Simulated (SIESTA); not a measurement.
The system is Pd.

```
Pd
1.0
     0.00000    1.94650    1.94650
     1.94650    0.00000    1.94650
     1.94650    1.94650    0.00000
Pd
1
Direct
  0.00000 0.00000 0.00000
```

| Property | Result |
| --- | --- |
| Program | SIESTA 5.4.2 |
| Task | relaxation of cell and atoms |
| Functional | RPBE |
| Potentials or basis | PseudoDojo 0.4 standard (PBE files) |
| Basis | DZP (energy shift 0.003 Ry; two zetas on semicore shells) |
| Grid cutoff | 800 Ry |
| Energy shift | 0.003 Ry |
| k mesh | 12 × 12 × 12 |
| Occupations | fermi-dirac, width 0.05 eV |
| Spin | no spin polarisation |

At the start: pressure 12.2 GPa; volume 14.75 Å³/atom.

Q: How do energy, volume and symmetry change on relaxing?

A: Over 6 steps the energy falls by 37.3 meV/atom and the volume is 15.87 Å³/atom (+7.6 %); space group Fm-3m (No. 225, to 0.05 Å).

The path:
```
step  energy change (eV)  largest force (eV/Å)  pressure (GPa)  volume (Å³)
   1              0.0000                0.0000           12.21        14.75
   2             -0.0278                0.0000            5.97        15.27
   3             -0.0352                0.0000           -1.98        16.12
   4             -0.0372                0.0000           -0.23        15.89
   5             -0.0098                0.0000           -5.78        16.77
   6             -0.0373                0.0000           -0.01        15.87
```

Final structure:
```cif
data_structure
_symmetry_space_group_name_H-M 'P 1'
_symmetry_Int_Tables_number 1
_cell_length_a 2.8192
_cell_length_b 2.8192
_cell_length_c 2.8192
_cell_angle_alpha 60.066
_cell_angle_beta 60.066
_cell_angle_gamma 60.066
_cell_volume 15.87
loop_
_atom_site_label
_atom_site_type_symbol
_atom_site_fract_x
_atom_site_fract_y
_atom_site_fract_z
_atom_site_occupancy
Pd1 Pd 0.00000 0.00000 0.00000 1
```

Caveat: the potentials were made for another functional, which shifts forces and pressure; the basis of atomic orbitals isn't converged, which shifts pressures, moduli and gaps; the run breaks the cell's symmetry a little.

The RPBE cell relaxation behind this took 3.5 min of wall time on one thread of Intel Xeon Platinum 8488C (Sapphire Rapids). Command: `siesta < Pd.fdf > Pd.out 2>&1`. The host was shared, so the time is rough.
